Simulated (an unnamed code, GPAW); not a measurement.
Given: the input of a run of the unnamed code on SiC (Moissanite 3C).

input.yaml

```yaml
crystal:
  lattice:
    - [0.0, 2.179, 2.179]
    - [2.179, 0.0, 2.179]
    - [2.179, 2.179, 0.0]
  atoms:
    - { symbol: Si, position: [0.0, 0.0, 0.0] }
    - { symbol: C, position: [0.75, 0.75, 0.75] }
kpoints:
  mp_grid: { grid: [10, 10, 10] }
scf:
  occupations: { method: gaussian, width: 0.011 }
hamiltonian:
  xc: pbe
  pseudopotentials: { kind: all_electron, lapw: { basis_error: 0.001 } }
output:
  forces: true
  stress: true
  eigenvalues: true
```

Potentials or basis: all-electron LAPW, scalar-relativistic.

Launch:

```sh
$ dft run input.yaml --threads 1 --pin off --max-ram 3072MiB --backend cpu --events-out ev --progress --plain --runs-dir out
```

Task: Set up the same calculation for GPAW 26.7.0 (ASE script). Potentials or basis there: GPAW PAW data sets (gpaw-data 1.2.1), cutoff 800 eV.

Result: As run (cutoffs and basis follow the program's own potentials, and thresholds, step limits or extra output files can differ):

run.py

```python
from ase import Atoms
from ase.dft.bandgap import bandgap
from ase.io import write
from ase.units import GPa
from gpaw import GPAW, PW

atoms = Atoms(['Si', 'C'],
              cell=[[0.0, 2.179, 2.179],
                    [2.179, 0.0, 2.179],
                    [2.179, 2.179, 0.0]],
              scaled_positions=[[0.0, 0.0, 0.0],
                                [0.75, 0.75, 0.75]],
              pbc=True)

calc = GPAW(mode=PW(800),
            xc='PBE',
            kpts={'size': (10, 10, 10), 'gamma': True},
            occupations={'name': 'methfessel-paxton', 'order': 0, 'width': 0.011},
            nbands=11,
            convergence={'density': 1e-05, 'energy': 1e-05},
            maxiter=150,
            txt='gpaw.txt')
atoms.calc = calc
energy = atoms.get_potential_energy()
forces = atoms.get_forces()
stress = atoms.get_stress()
calc.write('gs.gpw')
write('result.traj', atoms)
print(f'Energy: {energy:.6f} eV')
print('Forces (eV/A):')
print(forces.round(4))
print('Stress (GPa):', (stress / GPa).round(3))
print('Fermi level:', round(calc.get_fermi_level(), 4), 'eV')
print(f'Gap: {bandgap(calc)[0]:.4f} eV, direct: {bandgap(calc, direct=True)[0]:.4f} eV')
```

Potentials or basis: GPAW PAW data sets (gpaw-data 1.2.1), pw.

The run is started by

```console
$ OMP_NUM_THREADS=1 python run.py
```

Both were run:

|  | unnamed code | GPAW |
| --- | --- | --- |
| Pressure | 3.3 GPa | 4.5 GPa |

Where the unnamed code's input types no cutoff or centring, it takes its own default and a Γ-centred mesh.

Pressure is positive in compression.

Wall time with 2 atoms in the input: PBE single point in the unnamed code, 13 s on one thread of Intel Xeon at 2.5 GHz (Skylake/Cascade Lake). The hosts were shared, so the times are rough. The unnamed code was a development build.
